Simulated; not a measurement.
# Structures of Nb2O5: which is lowest?

Plane-wave DFT with scalar-relativistic PAW potentials, cutoff 420 eV, Γ-centred meshes chosen by cell and gap, Gaussian smearing with energies taken to zero width. Every cell was relaxed (cell and atoms) in a run of its own, within the symmetry of its start. Functional: PBEsol.

Relaxed structures (starts from databases or built by putting these elements on another compound's sites):
A. P2/m, 7 atoms in the computed cell, a = 3.834 Å, b = 3.848 Å, c = 6.753 Å, β = 105.2°; sites (symmetry × multiplicity) Nb m × 2, O 2/m × 1 + m × 2 + m × 2; start: built
B. C2, 7 atoms in the computed cell, a = 5.962 Å, b = 5.090 Å, c = 5.742 Å, β = 117.7°; sites (symmetry × multiplicity) Nb 1 × 4, O 1 × 4 + 1 × 4 + 2 × 2; start: database
C. C2/c, 14 atoms in the computed cell, a = 12.786 Å, b = 4.887 Å, c = 5.552 Å, β = 104.4°; sites (symmetry × multiplicity) Nb 1 × 8, O 1 × 8 + 1 × 8 + 2 × 4; start: database
D. C2/m, 7 atoms in the computed cell, a = 12.868 Å, b = 3.820 Å, c = 3.958 Å, β = 90.7°; sites (symmetry × multiplicity) Nb m × 4, O 2/m × 2 + m × 4 + m × 4; start: database

Question: Rank them by energy. Could pressure change the order?

Answer:
```tsv
structure	group	E − E(lowest) (meV/atom)	V (Å³/atom)	gap on mesh (eV)
C	C2/c	0.0	12.00	2.66
D	C2/m	5.4	13.90	2.17
A	P2/m	20.2	13.73	1.69
B	C2	314	11.01	1.89
```

C is lowest, 5 meV/atom under D. B is denser by 0.99 Å³/atom, so pressure favours it: ΔE/ΔV, with ΔE in eV and 1 eV/Å³ = 160.2 GPa, gives about 51 GPa for equal enthalpy if both cells were rigid; at such pressures compression changes ΔV much, so this is a scale only. Other structures may lie lower than all of these, and vibrations aren't counted.

Timing: 4 timed runs behind this (PBEsol cell relaxation; inputs of 7 to 14 atoms) took 1.7 to 2.4 min of wall time each, on 2 to 4 threads of various AMD EPYC, Arm Neoverse and Intel Xeon processors. Launch command of the longest: `dft run input.yaml --threads 2 --pin off --max-ram 5120MiB --backend cpu --events-out ev --progress --plain --runs-dir out`. The hosts were shared, and the program was a development build.
